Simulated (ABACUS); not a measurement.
Mn3AgN:

```
Ag Mn N
1.0
     4.01950    0.00000    0.00000
     0.00000    4.01950    0.00000
     0.00000    0.00000    4.01950
Ag Mn N
1 3 1
Cartesian
  0.0000 0.0000 0.0000
  2.0097 2.0097 0.0000
  2.0097 0.0000 2.0097
  0.0000 2.0097 2.0097
  2.0097 2.0097 2.0097
```

| Item | Value |
| --- | --- |
| Program | ABACUS 3.10.1 |
| Task | single point |
| Functional | PBE |
| Potentials or basis | PseudoDojo NC SR 0.4.1 PBE standard |
| Cutoff | 1320 eV |
| Density cutoff | 5279 eV |
| Basis | plane waves |
| k mesh | 7 × 7 × 7 |
| Occupations | fermi-dirac, width 0.05 eV |
| Spin | collinear spin, ferromagnetic start |
| Starting moments | [0.0, 4.0, 4.0, 4.0, 0.0] μB |

On this cell: pressure -1.3 GPa; largest force zero by symmetry; net moment 10.19 μB per cell; band gap on the k mesh none (metal or under the smearing width).

The same run follows on a disturbed copy (atoms moved at random, drawn with an rms of 0.05 Å):

```xyz
5
Lattice="4.0195 0.0000 0.0000 0.0000 4.0195 0.0000 0.0000 0.0000 4.0195" Properties=species:S:1:pos:R:3 pbc="T T T"
Ag   -0.0031   -0.0041    0.0330
Mn    2.0268    1.9740   -0.0024
Mn    1.9991    0.0108    2.0252
Mn   -0.0253    1.9761    1.9679
N     2.0375    1.9748    2.0126
```

Problem. What does the disturbed cell give?

Solution. The energy (extrapolated to zero smearing) moves by +10.4 meV/atom; pressure -0.9 GPa; largest force 0.840 eV/Å; net moment 10.18 μB per cell; band gap on the k mesh none (metal or under the smearing width).

Forces on the atoms (eV/Å):
```
Ag   0.062 -0.177 -0.255
Mn  -0.172  0.219 -0.009
Mn   0.023 -0.756 -0.042
Mn   0.729  0.206  0.362
N   -0.641  0.508 -0.056
```

Stress tensor (GPa, compression positive):
```
-0.80  0.03  0.02
 0.03 -0.80  0.10
 0.02  0.10 -1.12
```

Caveats: only a ferromagnetic start was run, and an antiferromagnetic order may lie lower in energy.

Timing: of two timed runs behind this (PBE single point; inputs of 5 atoms), the shorter took 48 s of wall time and the longer 6.4 min, on 4 MPI ranks of AMD EPYC 9R14 (Zen 4). Launch command: `OMP_NUM_THREADS=1 mpirun -np 4 abacus > log`. The hosts were shared, so the times are rough.
